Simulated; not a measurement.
Write the native input for the program that does the following.

| Property | Result |
| --- | --- |
| Task | single point |
| Functional | PBE |
| Potentials or basis | built-in PAW earlier set |
| Cutoff | 590 eV (not typed: the program's choice for these potentials) |
| k mesh | 9 × 9 × 9 |
| Occupations | gaussian, width 0.1 eV |
| Spin | spin-orbit coupling, no magnetisation |

Crystal: Ac.

```
Ac
1.0
     0.00000    2.65550    2.65550
     2.65550    0.00000    2.65550
     2.65550    2.65550    0.00000
Ac
1
Direct
  0.00000 0.00000 0.00000
```

The input as run:

input.yaml

```yaml
crystal:
  lattice: { a: 5.311, b: 5.311, c: 5.311, alpha: 90.0, beta: 90.0, gamma: 90.0 }
  space_group: 225
  reduce_to_primitive: true
  atoms:
    - { symbol: Ac, wyckoff: "4a", position: [0.0, 0.0, 0.0] }
hamiltonian:
  xc: pbe
  pseudopotentials: { kind: paw_fr }
magnetization:
  noncollinear: true
  spin_orbit: true
kpoints:
  mp_grid: { grid: [9, 9, 9] }
scf:
  occupations: { method: gaussian, width: 0.1 }
output:
  forces: true
  stress: true
  eigenvalues: true
```

Potentials or basis: built-in PAW earlier set.

The run is started by

```console
$ dft run input.yaml --threads 2 --pin off --max-ram 5120MiB --backend cpu --events-out ev --progress --plain --runs-dir out
```

Results of the run:

- Pressure: 6.3 GPa
- Band gap on the k mesh: none (metal or under the smearing width)

It took 7.1 s on 2 threads of Arm Neoverse V1, with other jobs on the host, peak memory 0.65 GiB.
